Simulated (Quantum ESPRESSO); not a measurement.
# ZrC (Fm-3m) in Quantum ESPRESSO: settings compared

Aim: see how the results for ZrC move with the level of theory and the settings. Levels: LDA, r2SCAN. Tasks: band structure, single point, equation of state.

All numbers are computed with Quantum ESPRESSO 7.5; they aren't measurements. Logs are shortened: lines on timing, memory, paths and dates and some standing lists are left out, and cuts for length are marked.

### 1 The structure

It takes space group Fm-3m (No. 225, cubic). The conventional cell has a = 4.730 Å, b = 4.730 Å, c = 4.730 Å, α = 90.00°, β = 90.00°, γ = 90.00°. Zr (site symmetry m-3m) has 6 C at 2.37 Å as nearest neighbours. C (site symmetry m-3m) is surrounded by 6 Zr at 2.37 Å.

### 2 Band structure, LDA

Input file pw.in:

```
&CONTROL
  calculation = 'scf'
  prefix = 'pwscf'
  outdir = './tmp'
  pseudo_dir = './pseudo'
  tprnfor = .true.
  tstress = .true.
  disk_io = 'low'
/
&SYSTEM
  ibrav = 0
  nat = 2
  ntyp = 2
  ecutwfc = 45
  ecutrho = 360
  nbnd = 14
  occupations = 'smearing'
  smearing = 'fd'
  degauss = 0.00367493
/
&ELECTRONS
  conv_thr = 4d-10
  electron_maxstep = 120
  mixing_beta = 0.5
/
ATOMIC_SPECIES
Zr    91.2240 zr_lda_v1.uspp.F.UPF
C     12.0110 c_lda_v1.2.uspp.F.UPF
CELL_PARAMETERS angstrom
   0.0000000000    2.3650000000    2.3650000000
   2.3650000000    0.0000000000    2.3650000000
   2.3650000000    2.3650000000    0.0000000000
ATOMIC_POSITIONS crystal
Zr     0.5000000000    0.5000000000    0.5000000000
C      0.0000000000    0.0000000000    0.0000000000
K_POINTS automatic
10 10 10 0 0 0
```

Input file bands.in:

```
&CONTROL
  calculation = 'bands'
  prefix = 'pwscf'
  outdir = './tmp'
  pseudo_dir = './pseudo'
  disk_io = 'low'
  verbosity = 'high'
/
&SYSTEM
  ibrav = 0
  nat = 2
  ntyp = 2
  ecutwfc = 45
  ecutrho = 360
  nbnd = 14
  occupations = 'smearing'
  smearing = 'fd'
  degauss = 0.00367493
/
&ELECTRONS
  conv_thr = 1d-08
  electron_maxstep = 120
  mixing_beta = 0.5
  diago_full_acc = .true.
  startingwfc = 'random'
/
ATOMIC_SPECIES
Zr    91.2240 zr_lda_v1.uspp.F.UPF
C     12.0110 c_lda_v1.2.uspp.F.UPF
CELL_PARAMETERS angstrom
   0.0000000000    2.3650000000    2.3650000000
   2.3650000000    0.0000000000    2.3650000000
   2.3650000000    2.3650000000    0.0000000000
ATOMIC_POSITIONS crystal
Zr     0.5000000000    0.5000000000    0.5000000000
C      0.0000000000    0.0000000000    0.0000000000
K_POINTS crystal
60
 0.0000000000  0.0000000000  0.0000000000 1
 0.0625000000  0.0000000000  0.0625000000 1
 0.1250000000  0.0000000000  0.1250000000 1
 0.1875000000  0.0000000000  0.1875000000 1
 0.2500000000  0.0000000000  0.2500000000 1
 0.3125000000  0.0000000000  0.3125000000 1
 0.3750000000  0.0000000000  0.3750000000 1
 0.4375000000  0.0000000000  0.4375000000 1
 0.5000000000  0.0000000000  0.5000000000 1
 0.5000000000  0.0625000000  0.5625000000 1
 0.5000000000  0.1250000000  0.6250000000 1
 0.5000000000  0.1875000000  0.6875000000 1
 0.5000000000  0.2500000000  0.7500000000 1
 0.4375000000  0.3125000000  0.7500000000 1
 0.3750000000  0.3750000000  0.7500000000 1
 0.3375000000  0.3375000000  0.6750000000 1
 0.3000000000  0.3000000000  0.6000000000 1
 0.2625000000  0.2625000000  0.5250000000 1
 0.2250000000  0.2250000000  0.4500000000 1
 0.1875000000  0.1875000000  0.3750000000 1
 0.1500000000  0.1500000000  0.3000000000 1
 0.1125000000  0.1125000000  0.2250000000 1
 0.0750000000  0.0750000000  0.1500000000 1
 0.0375000000  0.0375000000  0.0750000000 1
 0.0000000000  0.0000000000  0.0000000000 1
 0.0625000000  0.0625000000  0.0625000000 1
 0.1250000000  0.1250000000  0.1250000000 1
 0.1875000000  0.1875000000  0.1875000000 1
 0.2500000000  0.2500000000  0.2500000000 1
 0.3125000000  0.3125000000  0.3125000000 1
 0.3750000000  0.3750000000  0.3750000000 1
 0.4375000000  0.4375000000  0.4375000000 1
 0.5000000000  0.5000000000  0.5000000000 1
 0.5250000000  0.4500000000  0.5250000000 1
 0.5500000000  0.4000000000  0.5500000000 1
 0.5750000000  0.3500000000  0.5750000000 1
 0.6000000000  0.3000000000  0.6000000000 1
 0.6250000000  0.2500000000  0.6250000000 1
 0.5833333333  0.2500000000  0.6666666667 1
 0.5416666667  0.2500000000  0.7083333333 1
 0.5000000000  0.2500000000  0.7500000000 1
 0.5000000000  0.2857142857  0.7142857143 1
 0.5000000000  0.3214285714  0.6785714286 1
 0.5000000000  0.3571428571  0.6428571429 1
 0.5000000000  0.3928571429  0.6071428571 1
 0.5000000000  0.4285714286  0.5714285714 1
 0.5000000000  0.4642857143  0.5357142857 1
 0.5000000000  0.5000000000  0.5000000000 1
 0.4821428571  0.4821428571  0.5357142857 1
 0.4642857143  0.4642857143  0.5714285714 1
 0.4464285714  0.4464285714  0.6071428571 1
 0.4285714286  0.4285714286  0.6428571429 1
 0.4107142857  0.4107142857  0.6785714286 1
 0.3928571429  0.3928571429  0.7142857143 1
 0.3750000000  0.3750000000  0.7500000000 1
 0.6250000000  0.2500000000  0.6250000000 1
 0.5937500000  0.1875000000  0.5937500000 1
 0.5625000000  0.1250000000  0.5625000000 1
 0.5312500000  0.0625000000  0.5312500000 1
 0.5000000000  0.0000000000  0.5000000000 1
```

Potentials or basis: GBRV 1.5 LDA.

The run is started by

```console
OMP_NUM_THREADS=1 mpirun -n 2 pw.x -nk 2 -in pw.in > pw.out
OMP_NUM_THREADS=1 mpirun -n 2 pw.x -nk 2 -in bands.in > bands.out
```

pw.out:

```text
This program is part of the open-source Quantum ESPRESSO suite
     for quantum simulation of materials; please cite
         "P. Giannozzi et al., J. Phys.:Condens. Matter 21 395502 (2009);
         "P. Giannozzi et al., J. Phys.:Condens. Matter 29 465901 (2017);
         "P. Giannozzi et al., J. Chem. Phys. 152 154105 (2020);
     in publications or presentations arising from this work. More details at

     Message from routine setup:
     using ibrav=0 with symmetry is DISCOURAGED, use correct ibrav instead

     K-points division:     npool     =       2
     Subspace diagonalization in iterative solution of the eigenvalue problem:
     a serial algorithm will be used

     G-vector sticks info
     --------------------
     sticks:   dense  smooth     PW     G-vecs:    dense   smooth      PW
     Sum        1003     499    163                20539     7391    1363

     Using Slab Decomposition

     bravais-lattice index     =            0
     lattice parameter (alat)  =       6.3204  a.u.
     unit-cell volume          =     178.5336 (a.u.)^3
     number of atoms/cell      =            2
     number of atomic types    =            2
     number of electrons       =        16.00
     number of Kohn-Sham states=           14
     kinetic-energy cutoff     =      45.0000  Ry
     charge density cutoff     =     360.0000  Ry
     scf convergence threshold =      4.0E-10
     mixing beta               =       0.5000
     number of iterations used =            8  plain     mixing
     Exchange-correlation= SLA  PZ   NOGX NOGC
                           (   1   1   0   0   0   0   0)

     celldm(1)=   6.320406  celldm(2)=   0.000000  celldm(3)=   0.000000
     celldm(4)=   0.000000  celldm(5)=   0.000000  celldm(6)=   0.000000

     crystal axes: (cart. coord. in units of alat)
               a(1) = (   0.000000   0.707107   0.707107 )
               a(2) = (   0.707107   0.000000   0.707107 )
               a(3) = (   0.707107   0.707107   0.000000 )

     reciprocal axes: (cart. coord. in units 2 pi/alat)
               b(1) = ( -0.707107  0.707107  0.707107 )
               b(2) = (  0.707107 -0.707107  0.707107 )
               b(3) = (  0.707107  0.707107 -0.707107 )

     PseudoPot. # 1 for Zr read from file:
     zr_lda_v1.uspp.F.UPF
     Pseudo is Ultrasoft + core correction, Zval = 12.0
     Generated by new atomic code, or converted to UPF format
     Using radial grid of  887 points,  6 beta functions with:
                l(1) =   0
                l(2) =   0
                l(3) =   1
                l(4) =   1
                l(5) =   2
                l(6) =   2
     Q(r) pseudized with  6 coefficients,  rinner =    1.200   1.200   1.200
                                                       1.200   1.200

     PseudoPot. # 2 for C  read from file:
     c_lda_v1.2.uspp.F.UPF
     Pseudo is Ultrasoft + core correction, Zval =  4.0
     Generated by new atomic code, or converted to UPF format
     Using radial grid of  721 points,  4 beta functions with:
                l(1) =   0
                l(2) =   0
                l(3) =   1
                l(4) =   1
     Q(r) pseudized with  8 coefficients,  rinner =    1.100   1.100   1.100

     atomic species   valence    mass     pseudopotential
     Zr               12.00    91.22400     Zr( 1.00)
     C                 4.00    12.01100     C ( 1.00)

     48 Sym. Ops., with inversion, found

   Cartesian axes

     site n.     atom                  positions (alat units)
         1        Zr     tau(   1) = (   0.7071068   0.7071068   0.7071068  )
         2        C      tau(   2) = (   0.0000000   0.0000000   0.0000000  )

     number of k points=    47  Fermi-Dirac smearing, width (Ry)=  0.0037
                       cart. coord. in units 2pi/alat
        k(    1) = (   0.0000000   0.0000000   0.0000000), wk =   0.0020000
        k(    2) = (   0.0707107   0.0707107  -0.0707107), wk =   0.0160000
        k(    3) = (   0.1414214   0.1414214  -0.1414214), wk =   0.0160000
        k(    4) = (   0.2121320   0.2121320  -0.2121320), wk =   0.0160000
        k(    5) = (   0.2828427   0.2828427  -0.2828427), wk =   0.0160000
        k(    6) = (  -0.3535534  -0.3535534   0.3535534), wk =   0.0080000
[... 39 lines left out ...]
        k(   46) = (  -0.0707107  -0.3535534   0.6363961), wk =   0.0480000
        k(   47) = (  -0.7071068   0.2828427   0.0000000), wk =   0.0240000

     Dense  grid:    20539 G-vectors     FFT dimensions: (  40,  40,  40)

     Smooth grid:     7391 G-vectors     FFT dimensions: (  27,  27,  27)

     Initial potential from superposition of free atoms

     starting charge      15.9982, renormalised to      16.0000

     negative rho (up, down):  5.934E-02 0.000E+00
     Starting wfcs are   17 randomized atomic wfcs

     Self-consistent Calculation

     iteration #  1     ecut=    45.00 Ry     beta= 0.50
     Davidson diagonalization with overlap
     ethr =  1.00E-02,  avg # of iterations =  2.4

     negative rho (up, down):  6.065E-02 0.000E+00

     total energy              =    -110.70807111 Ry
     estimated scf accuracy    <       0.62232562 Ry

     iteration #  2     ecut=    45.00 Ry     beta= 0.50
     Davidson diagonalization with overlap
     ethr =  3.89E-03,  avg # of iterations =  2.0

     negative rho (up, down):  6.084E-02 0.000E+00

     total energy              =    -110.88755534 Ry
     estimated scf accuracy    <       0.43420696 Ry
[... 64 lines left out ...]
     iteration # 10     ecut=    45.00 Ry     beta= 0.50
     Davidson diagonalization with overlap
     ethr =  1.25E-11,  avg # of iterations =  1.3

     negative rho (up, down):  6.175E-02 0.000E+00

     total energy              =    -110.95809543 Ry
     estimated scf accuracy    <          2.9E-09 Ry

     iteration # 11     ecut=    45.00 Ry     beta= 0.50
     Davidson diagonalization with overlap
     ethr =  1.25E-11,  avg # of iterations =  2.0

     negative rho (up, down):  6.175E-02 0.000E+00

     End of self-consistent calculation

          k = 0.0000 0.0000 0.0000 (   941 PWs)   bands (ev):

   -33.6171 -11.3905 -11.3905 -11.3905   3.3047  15.3408  15.3408  15.3408
    15.4411  15.4411  15.4411  17.1547  17.1547  21.5665

          k = 0.0707 0.0707-0.0707 (   914 PWs)   bands (ev):

   -33.6082 -11.4731 -11.3978 -11.3978   3.5266  14.0404  14.3391  14.3391
    15.8120  15.8120  16.2603  18.2431  18.2431  22.0240

          k = 0.1414 0.1414-0.1414 (   914 PWs)   bands (ev):

   -33.5847 -11.6834 -11.4171 -11.4171   4.1384  12.4783  13.1724  13.1724
    16.4485  16.4485  16.8224  20.0798  20.0798  22.9604

          k = 0.2121 0.2121-0.2121 (   911 PWs)   bands (ev):

   -33.5554 -11.9323 -11.4406 -11.4406   4.9998  10.9807  12.2754  12.2754
    17.3710  17.3710  17.5098  21.9741  21.9741  23.2684
[... 118 lines left out ...]
   -33.5034 -12.0294 -11.6350 -11.6350   4.6278  11.7764  12.8539  14.3131
    14.3131  18.5789  19.9076  19.9076  22.1804  25.1042

          k =-0.0707-0.6364 0.6364 (   917 PWs)   bands (ev):

   -33.4943 -12.0555 -11.6877 -11.6424   4.6614  12.1118  12.4868  14.0065
    14.6446  19.3094  19.8274  19.8800  22.2835  24.8293

          k = 0.0000-0.5657 0.5657 (   922 PWs)   bands (ev):

   -33.4923 -12.0088 -11.7889 -11.6155   4.9309  11.7954  12.1934  13.2504
    15.3363  19.4073  19.7594  20.7914  21.9617  25.6473

          k =-0.7071 0.0000 0.0000 (   934 PWs)   bands (ev):

   -33.4913 -12.0865 -11.6605 -11.6605   4.5161  12.3489  12.6618  14.4578
    14.4578  18.7637  19.9078  19.9078  22.2463  24.4625

          k = 0.2828 0.1414 0.0000 (   913 PWs)   bands (ev):

   -33.5660 -11.7510 -11.5163 -11.4411   4.5066  11.4918  13.0665  13.1279
    15.5333  17.8515  18.0459  19.0188  21.3717  24.2011

          k = 0.3536 0.2121-0.0707 (   907 PWs)   bands (ev):

   -33.5404 -11.9215 -11.5756 -11.4657   5.1226  10.7353  12.2520  12.6030
    16.1642  18.3516  18.9268  20.2080  22.5947  24.5552

          k =-0.2828-0.4243 0.5657 (   909 PWs)   bands (ev):

   -33.5196 -12.0625 -11.6049 -11.4968   5.6767  10.1143  11.8499  12.1495
    17.0185  18.7727  19.3048  21.6633  22.9058  24.5433

          k =-0.2121-0.3536 0.4950 (   910 PWs)   bands (ev):

   -33.5116 -12.1163 -11.6122 -11.5117   5.9109   9.8532  11.8267  11.8929
    17.8672  18.3676  19.4267  22.3139  23.4123  24.0046
[... 28 lines left out ...]
   -33.5022 -12.0144 -11.6755 -11.6283   4.8474  11.6307  12.4717  13.3191
    15.1560  19.3405  19.8293  19.8785  22.4158  25.3422

          k =-0.0707-0.4950 0.6364 (   911 PWs)   bands (ev):

   -33.4942 -11.9969 -11.7681 -11.6342   5.0252  11.7072  12.1621  12.7872
    15.8769  19.0826  19.8493  20.6818  22.1230  25.8609

          k = 0.0000-0.4243 0.5657 (   909 PWs)   bands (ev):

   -33.4953 -11.9077 -11.8913 -11.5969   5.3076  11.1252  12.0828  12.4212
    16.8188  18.3890  19.7260  21.4470  22.1008  26.8925

          k =-0.7071 0.1414 0.0000 (   916 PWs)   bands (ev):

   -33.4912 -12.0470 -11.7025 -11.6676   4.7261  12.2634  12.3734  13.3597
    15.2148  19.5585  19.7165  19.9110  22.1418  25.1577

          k =-0.1414-0.4243 0.7071 (   910 PWs)   bands (ev):

   -33.4990 -11.9690 -11.7804 -11.6104   5.2719  11.1743  12.1304  12.3336
    16.7481  18.5215  19.8034  20.6942  22.6042  26.0589

          k =-0.0707-0.3536 0.6364 (   904 PWs)   bands (ev):

   -33.4941 -11.9314 -11.8393 -11.6368   5.2893  11.2947  12.0651  12.2862
    17.5798  17.6087  19.8492  21.5593  21.6408  26.8129

          k =-0.7071 0.2828 0.0000 (   912 PWs)   bands (ev):

   -33.4911 -11.9426 -11.8110 -11.6789   5.1181  12.0157  12.1084  12.1140
    16.7574  18.4081  19.9162  20.8716  21.6681  27.0705

     the Fermi energy is    14.4123 ev

!    total energy              =    -110.95809543 Ry
     estimated scf accuracy    <          5.1E-11 Ry
     smearing contrib. (-TS)   =      -0.00019484 Ry
     internal energy E=F+TS    =    -110.95790059 Ry

     The total energy is F=E-TS. E is the sum of the following terms:
     one-electron contribution =      -8.54917717 Ry
     hartree contribution      =      12.66253002 Ry
     xc contribution           =     -21.29699180 Ry
     ewald contribution        =     -93.77426165 Ry

     convergence has been achieved in  11 iterations

     negative rho (up, down):  6.175E-02 0.000E+00

     Forces acting on atoms (cartesian axes, Ry/au):

     atom    1 type  1   force =     0.00000000    0.00000000   -0.00000000
     atom    2 type  2   force =     0.00000000   -0.00000000   -0.00000000

     Total force =     0.000000     Total SCF correction =     0.000000

     Computing stress (Cartesian axis) and pressure

     negative rho (up, down):  6.175E-02 0.000E+00
          total   stress  (Ry/bohr**3)                   (kbar)     P=     -124.53
  -0.00084651   0.00000000   0.00000000         -124.53        0.00        0.00
   0.00000000  -0.00084651   0.00000000            0.00     -124.53        0.00
   0.00000000   0.00000000  -0.00084651            0.00        0.00     -124.53

=------------------------------------------------------------------------------=
   JOB DONE.
=------------------------------------------------------------------------------=
```

Run time: 12 s. Hardware: 2 MPI ranks of Arm Neoverse V2, shared host; peak memory 0.18 GiB.

Results:

- Free energy: -1509.6618 eV
- Pressure: -12.5 GPa
- Band gap on the k mesh: none (metal or under the smearing width)

Levels at the corners of the path, in eV from the Fermi level:
| point | band 6 | band 7 | band 8 | band 9 | band 10 | band 11 |
| --- | --- | --- | --- | --- | --- | --- |
| Γ | 0.93 | 0.93 | 0.93 | 1.03 | 1.03 | 1.03 |
| X | -2.06 | -1.75 | 0.05 | 0.05 | 4.35 | 5.50 |
| W | -2.60 | -2.33 | -2.33 | 3.19 | 3.19 | 5.50 |
| K | -3.02 | -2.28 | -1.55 | 1.45 | 4.73 | 5.24 |
| Γ | 0.93 | 0.93 | 0.93 | 1.03 | 1.03 | 1.03 |
| L | -5.25 | -2.88 | -2.88 | 4.36 | 4.36 | 5.17 |
| U | -3.02 | -2.28 | -1.55 | 1.45 | 4.73 | 5.24 |
| W | -2.60 | -2.33 | -2.33 | 3.19 | 3.19 | 5.50 |
| L | -5.25 | -2.88 | -2.88 | 4.36 | 4.36 | 5.17 |
| K | -3.02 | -2.28 | -1.55 | 1.45 | 4.73 | 5.24 |
| U | -3.02 | -2.28 | -1.55 | 1.45 | 4.73 | 5.24 |
| X | -2.06 | -1.75 | 0.05 | 0.05 | 4.35 | 5.50 |

### 3 Band structure, r2SCAN

Edit pw.in of step 2 so:

```diff
@@ -13,5 +13,5 @@
   ntyp = 2
-  ecutwfc = 45
-  ecutrho = 360
+  ecutwfc = 88
   nbnd = 14
+  input_dft = 'r2scan'
   occupations = 'smearing'
@@ -19,5 +19,6 @@
   degauss = 0.00367493
+  nosym = .true.
 /
 &ELECTRONS
-  conv_thr = 4d-10
+  conv_thr = 1d-08
   electron_maxstep = 120
@@ -26,4 +27,4 @@
 ATOMIC_SPECIES
-Zr    91.2240 zr_lda_v1.uspp.F.UPF
-C     12.0110 c_lda_v1.2.uspp.F.UPF
+Zr    91.2240 Zr_ONCV_PBE-1.2.upf
+C     12.0110 C_ONCV_PBE-1.2.upf
 CELL_PARAMETERS angstrom
@@ -36,2 +37,2 @@
 K_POINTS automatic
-10 10 10 0 0 0
+8 8 8 0 0 0
```

Edit bands.in of step 2 so:

```diff
@@ -12,5 +12,5 @@
   ntyp = 2
-  ecutwfc = 45
-  ecutrho = 360
+  ecutwfc = 88
   nbnd = 14
+  input_dft = 'r2scan'
   occupations = 'smearing'
@@ -18,2 +18,3 @@
   degauss = 0.00367493
+  nosym = .true.
 /
@@ -27,4 +28,4 @@
 ATOMIC_SPECIES
-Zr    91.2240 zr_lda_v1.uspp.F.UPF
-C     12.0110 c_lda_v1.2.uspp.F.UPF
+Zr    91.2240 Zr_ONCV_PBE-1.2.upf
+C     12.0110 C_ONCV_PBE-1.2.upf
 CELL_PARAMETERS angstrom
```

Potentials or basis: SG15 PBE 1.2.

The run is started by

```console
OMP_NUM_THREADS=1 mpirun -n 2 pw.x -nk 2 -in pw.in > pw.out
OMP_NUM_THREADS=1 mpirun -n 2 pw.x -nk 2 -in bands.in > bands.out
```

It took 4.4 min on 2 MPI ranks of Arm Neoverse V2, shared host; peak memory 0.28 GiB.

It converged, with:

```yaml
Free_energy: -1448.0440 eV
Pressure: -2.8 GPa
Band_gap_on_the_k_mesh: none (metal or under the smearing width)
```

Levels at the corners of the path, in eV from the Fermi level:
| point | band 6 | band 7 | band 8 | band 9 | band 10 | band 11 |
| --- | --- | --- | --- | --- | --- | --- |
| Γ | 0.99 | 0.99 | 0.99 | 1.38 | 1.38 | 1.38 |
| X | -2.22 | -1.52 | 0.03 | 0.03 | 4.63 | 5.97 |
| W | -2.71 | -2.40 | -2.40 | 3.57 | 3.57 | 5.98 |
| K | -3.08 | -2.39 | -1.62 | 1.73 | 5.20 | 5.73 |
| Γ | 0.99 | 0.99 | 0.99 | 1.38 | 1.38 | 1.38 |
| L | -5.40 | -2.99 | -2.99 | 4.81 | 4.81 | 5.68 |
| U | -3.08 | -2.39 | -1.62 | 1.73 | 5.20 | 5.73 |
| W | -2.71 | -2.40 | -2.40 | 3.57 | 3.57 | 5.98 |
| L | -5.40 | -2.99 | -2.99 | 4.81 | 4.81 | 5.68 |
| K | -3.08 | -2.39 | -1.62 | 1.73 | 5.20 | 5.73 |
| U | -3.08 | -2.39 | -1.62 | 1.73 | 5.20 | 5.73 |
| X | -2.22 | -1.52 | 0.03 | 0.03 | 4.63 | 5.97 |

Caveat: the potentials were made for another functional, which shifts forces and pressure.

(Continued in part 2 of 2.)
